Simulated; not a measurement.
The cell comes from COD entry 1528933, which wasn't checked; take it as a given geometry.

A run of the program printed the following.

```
Mo: projections on atomic orbitals take those of the free atom 1s2 2s2 2p6 3s2 3p6 3d10 4s2 4p6 4d5 5s1, of charge +0.00 (hamiltonian.pseudopotentials.projection_atoms)
Se: projections on atomic orbitals take those of the free atom 1s2 2s2 2p6 3s2 3p6 3d10 4s2 4p4, of charge +0.00 (hamiltonian.pseudopotentials.projection_atoms)
LAPW: plane waves up to 8.809 Å⁻¹, error target 1.0e-3 eV per atom; small_component_spin mean_spin; Se in spheres of 1.229 Å, 24 of its electrons in bands, Dirac shells []; Mo in spheres of 1.261 Å, 30 of its electrons in bands, Dirac shells []
Engine: dft
Pseudopotentials: kind: all_electron
Pseudopotential: Mo, LAPW, valence charge 30, Koelling and Harmon's equation, gaussian nucleus
Pseudopotential: Se, LAPW, valence charge 24, Koelling and Harmon's equation, gaussian nucleus
Functional definition: PBE
  parameter kappa = 0.804
  parameter beta = 0.06672455060314922
  exchange = pbe_x(kappa = kappa, mu = beta*pi^2/3)
  correlation = pbe_c(beta = beta)
Crystal: 3 atoms, lattice volume = 60.667 Å³
Basis set: ecut = 295.67891746744 eV, 709 PW (Γ), FFT grids on a1−a3, a2−a3, a3, exchange–correlation at level 2
Bands: 47, of which v1, the nominal top of the filled ones, is band 39 counted from 1 (38 counted from 0)
Symmetry: 6 space group operations
Space group: R3m (ITA 160), of the structure as read, at distance tolerance 3.9e-5 Å
k-points: 231 of 2197 (time reversal used)
Non-local potential: Mo, projectors of the file, none
Non-local potential: Se, projectors of the file, none
Initial density: superposition of atomic densities (chi_scale 0.1, normalization cell, long waves kept (reshape's long-wave potential 0.18 eV rms))
Initial wavefunctions: plane waves of lowest kinetic energy (no species holds an atomic orbital)
Functional: x = pbe(κ = 0.804, μ = 0.2195149727645171), c = pbe(β = 0.06672455060314922)
iter 1 solved again at ethr=2.68e-3 eV; its pass at ethr=1.00e-1 eV (dr2=2.09e0 eV) is discarded
SCF iter   1: F=—  HF=-242431.999445 eV  |F-HF|=—  |Δ(HF+E_count)|=         —  Δρ=5.14e-2  dr2=2.09e0  ethr=2.68e-3  ⟨swp⟩=2.0  Hψ=67631  notcnv=0
preconditioner: auto → Resta (q_TF=auto, 2.845 Å⁻¹)  ε∞=4.3  [insulator: Δε(μ)=0.879 eV  Ē_g=11.177 eV  σ=0.080 eV  W_gap=0.99  n_scr=28 (ndim 8)  ℏωp=20.2 eV  f_vac=0.141  D(μ)=0.00/eV (n_scr^D=0)  ε∞_Penn≈4.3]
SCF iter   2: F=—  HF=-242431.567394 eV  |F-HF|=—  |Δ(HF+E_count)|=   4.32e-1  Δρ=2.98e-2  dr2=2.57e0  ethr=2.68e-3  ⟨swp⟩=2.8  Hψ=34184  notcnv=0
SCF iter   3: F=—  HF=-242431.180113 eV  |F-HF|=—  |Δ(HF+E_count)|=   3.87e-1  Δρ=1.68e-2  dr2=2.57e-1  ethr=2.68e-3  ⟨swp⟩=2.1  Hψ=30275  notcnv=0
iter 4 solved again at ethr=1.54e-5 eV; its pass at ethr=3.30e-4 eV (dr2=1.20e-2 eV) is discarded
SCF iter   4: F=—  HF=-242431.115330 eV  |F-HF|=—  |Δ(HF+E_count)|=         —  Δρ=2.58e-3  dr2=1.21e-2  ethr=1.54e-5  ⟨swp⟩=2.0  Hψ=56113  notcnv=0
the basis was enlarged: its passes take 277.0 KiB over the memory plan, 1 of 1 planned eigensolver slots
SCF iter   5: F=—  HF=-242431.115619 eV  |F-HF|=—  |Δ(HF+E_count)|=   2.89e-4  Δρ=1.54e-3  dr2=2.76e-3  ethr=1.54e-5  ⟨swp⟩=2.0  Hψ=32141  notcnv=0
SCF iter   6: F=—  HF=-242431.115406 eV  |F-HF|=—  |Δ(HF+E_count)|=   2.13e-4  Δρ=7.75e-4  dr2=7.39e-4  ethr=3.54e-6  ⟨swp⟩=2.0  Hψ=32139  notcnv=0
SCF iter   7: F=—  HF=-242431.115540 eV  |F-HF|=—  |Δ(HF+E_count)|=   1.34e-4  Δρ=1.90e-4  dr2=7.15e-5  ethr=9.47e-7  ⟨swp⟩=2.6  Hψ=32354  notcnv=0
SCF iter   8: F=—  HF=-242431.115569 eV  |F-HF|=—  |Δ(HF+E_count)|=   2.85e-5  Δρ=1.18e-4  dr2=2.10e-5  ethr=9.16e-8  ⟨swp⟩=3.0  Hψ=32690  notcnv=0
SCF iter   9: F=—  HF=-242431.115574 eV  |F-HF|=—  |Δ(HF+E_count)|=   5.01e-6  Δρ=2.26e-5  dr2=5.57e-7  ethr=2.69e-8  ⟨swp⟩=3.0  Hψ=32878  notcnv=0
SCF iter  10: F=—  HF=-242431.115575 eV  |F-HF|=—  |Δ(HF+E_count)|=   6.14e-7  Δρ=9.10e-6  dr2=1.19e-7  ethr=7.15e-10  ⟨swp⟩=3.0  Hψ=33659  notcnv=0
SCF iter  11: F=-242431.115575 eV  HF=-242431.115575 eV  |F-HF|=1.66e-8  |Δ(HF+E_count)|=   3.22e-8  Δρ=3.81e-6  dr2=1.24e-8  ethr=1.53e-10  ⟨swp⟩=3.0  Hψ=33309  notcnv=0
SCF 1 converged in 11 iterations: F = -242431.115575 eV  dr2 = 1.24e-8
NSCF: frozen V_eff on 113 k-points
SCF converged after 11 iterations
Free energy (F): -242431.115575 eV
Harris-Foulkes:  -242431.115575 eV  (|F-HF|=1.66e-8)
Internal energy: -242431.115457 eV  (E = F + TS)
E sigma→0 (E₀):  -242431.115516 eV
Entropy (-TS):   -0.000117 eV (-0.039 meV/atom)
Fermi energy:    13.949379 eV
--- Per-component energies (eV) ---
  E_band       = -7374.680459
  E_kinetic    = 249573.083581
  E_xc         = -8164.990087
  E_electrostatic = -483839.208952  (all electrons and nuclei)
  E_smearing   = -0.000117  (= −TS)
  E_closure    = 0.000000  (closes the sum)
  E_atoms      = -242411.267239  (free atoms, spherical and without spin; not in F)
  Σ components = -242431.115575   (vs F -242431.115575, Δ=0.00e0)
  Basis errors (estimates in eV, not in F): energy 4.3e-4 per atom: plane waves 3.9e-4 (2.2e-4 summed), levels above the bands 1.4e-49, relativity 4.9e-8, radial functions 4.4e-5, core shells 1.5e-6; eigenvalues (radial functions only) 1.0e-6; not estimated: angular momenta, meshes, grids; target (lapw.basis_error) 1.0e-3; muffin-tin radii Se 1.229 Å, Mo 1.261 Å
--- Forces (eV/Å), atoms counted from 1 ---
  atom   1  Mo     0.00000000    -0.00000000     0.11062789
  atom   2  Se     0.00000000     0.00000000    -1.12221029
  atom   3  Se     0.00000000    -0.00000000     1.01159912
  max |Σ_I F_I| component: 1.67e-5 eV/Å
--- Stress (GPa, compression-positive) ---
        5.979266       0.000000       0.000000
        0.000000       5.979266      -0.000000
        0.000000      -0.000000      11.108676
  P = ⅓ Tr σ = 7.6891 GPa (76.891 kbar)
--- Band table (eV; the first three rows and the last of 231) ---
  k-point 0: bands = ["-362.5237", "-362.4981", "-362.4981", "-204.3963", "-204.3963", "-204.3903", "-204.3732", "-204.3732", "-194.6145", "-194.6127", "-134.1000", "-134.1000", "-134.0986", "-134.0986", "-134.0468", "-134.0442", "-47.7020", "-34.3290", "-34.3290", "-34.3272", "-34.3272", "-34.2913", "-34.2913", "-34.2885", "-34.2885", "-34.2760", "-34.2717", "-21.8749", "-21.6994", "-21.6994", "-1.4765", "-0.0081", "6.9509", "10.6704", "10.6704", "11.7236", "11.7236", "12.5074", "12.6930", "15.9549", "15.9549", "16.4276", "16.4276", "18.7419", "21.4659", "21.6388", "24.0762"]
  k-point 1: bands = ["-362.5237", "-362.4981", "-362.4981", "-204.3963", "-204.3963", "-204.3903", "-204.3732", "-204.3732", "-194.6145", "-194.6127", "-134.1000", "-134.1000", "-134.0986", "-134.0986", "-134.0468", "-134.0442", "-47.7006", "-34.3290", "-34.3287", "-34.3272", "-34.3269", "-34.2914", "-34.2914", "-34.2886", "-34.2886", "-34.2759", "-34.2715", "-21.8713", "-21.7156", "-21.7030", "-1.3917", "0.0273", "7.0551", "10.4645", "10.7565", "11.3778", "11.5841", "12.4912", "12.8699", "15.7874", "15.9995", "16.0836", "16.3037", "19.2354", "21.7012", "21.9819", "23.8644"]
  k-point 2: bands = ["-362.5237", "-362.4981", "-362.4981", "-204.3963", "-204.3963", "-204.3903", "-204.3732", "-204.3732", "-194.6145", "-194.6127", "-134.1000", "-134.1000", "-134.0986", "-134.0986", "-134.0468", "-134.0442", "-47.6968", "-34.3289", "-34.3280", "-34.3272", "-34.3262", "-34.2915", "-34.2915", "-34.2889", "-34.2886", "-34.2756", "-34.2712", "-21.8613", "-21.7600", "-21.7130", "-1.1471", "0.1293", "7.3404", "9.9494", "10.7229", "11.0016", "11.2433", "12.4494", "12.8184", "15.2689", "15.7396", "15.9788", "16.3998", "20.1220", "21.9507", "22.5829", "23.4689"]
  k-point 230: bands = ["-362.5237", "-362.4981", "-362.4981", "-204.3963", "-204.3963", "-204.3903", "-204.3732", "-204.3732", "-194.6145", "-194.6127", "-134.1000", "-134.1000", "-134.0986", "-134.0986", "-134.0468", "-134.0442", "-47.7006", "-34.3290", "-34.3287", "-34.3272", "-34.3269", "-34.2914", "-34.2914", "-34.2886", "-34.2885", "-34.2757", "-34.2717", "-21.8714", "-21.7156", "-21.7030", "-1.1684", "-0.3237", "8.0391", "10.1577", "10.4460", "10.7397", "11.6121", "11.8032", "13.4524", "15.8125", "16.1037", "16.1229", "16.2363", "19.5634", "22.3610", "23.3438", "23.4251"]
--- Löwdin populations: 3 sites ---
  site symbol       q [e]
     0     Mo     41.8127
     1     Se     34.0094
     2     Se     34.0072
  spilling = 0.001552 (of n_electrons = 110.000000)
```

The cell and starting positions:

```
CELL_PARAMETERS angstrom
1.64600 0.95032 6.46400
-1.64600 0.95032 6.46400
0.00000 -1.90064 6.46400
ATOMIC_POSITIONS crystal
Mo 0.66670 0.66670 0.66670
Se 0.25037 0.25037 0.25037
Se 0.41670 0.41670 0.41670
```

Parts of the input that the log doesn't repeat:

```yaml
  band_path:
    path:
      - [0.0, 0.0, 0.0]
      - [-0.5, -0.5, -0.5]
      - [-0.5, -0.1810760353, -0.8189239647]
      - [-0.1810760353, 0.1810760353, -0.5]
      - [0.0, 0.0, -0.5]
      - [0.0, 0.0, 0.0]
      - [0.0, 0.3405380176, -0.3405380177]
      - [-0.3405380177, 0.0, -0.6594619824]
      - [-0.5, 0.0, -0.5]
    npoints: 14
output:
  forces: true
  stress: true
  eigenvalues: true
  populations: true
  dos: { projected: true, de: 0.2, e_range: [-14, 8] }
```

(1) Write the input that produced this log.

## Answers

(1) 
```yaml
crystal:
  lattice:
    - [1.6460009463, 0.9503190894, 6.464]
    - [-1.6460009463, 0.9503190894, 6.464]
    - [0.0, -1.9006381789, 6.464]
  atoms:
    - { symbol: Mo, position: [0.6667, 0.6667, 0.6667] }
    - { symbol: Se, position: [0.2503666667, 0.2503666667, 0.2503666667] }
    - { symbol: Se, position: [0.4167, 0.4167, 0.4167] }
kpoints:
  mp_grid: { grid: [13, 13, 13] }
  band_path:
    path:
      - [0.0, 0.0, 0.0]
      - [-0.5, -0.5, -0.5]
      - [-0.5, -0.1810760353, -0.8189239647]
      - [-0.1810760353, 0.1810760353, -0.5]
      - [0.0, 0.0, -0.5]
      - [0.0, 0.0, 0.0]
      - [0.0, 0.3405380176, -0.3405380177]
      - [-0.3405380177, 0.0, -0.6594619824]
      - [-0.5, 0.0, -0.5]
    npoints: 14
scf:
  occupations: { method: fermi_dirac, width: 0.08 }
hamiltonian:
  xc: pbe
  pseudopotentials: { kind: all_electron, lapw: { basis_error: 0.001 } }
output:
  forces: true
  stress: true
  eigenvalues: true
  populations: true
  dos: { projected: true, de: 0.2, e_range: [-14, 8] }
```
This is the input that was run; digits and keys that the log doesn't show could differ in an equivalent one.

The run behind this (3 atoms in its input) took 3 min of wall time on one thread of Intel Xeon 6975P-C (Granite Rapids), with a peak memory of 1.2 GiB. Command: `dft run input.yaml --threads 1 --pin off --max-ram 4096MiB --backend cpu --events-out ev --progress --plain --runs-dir out`. The host was shared, and the program was a development build.
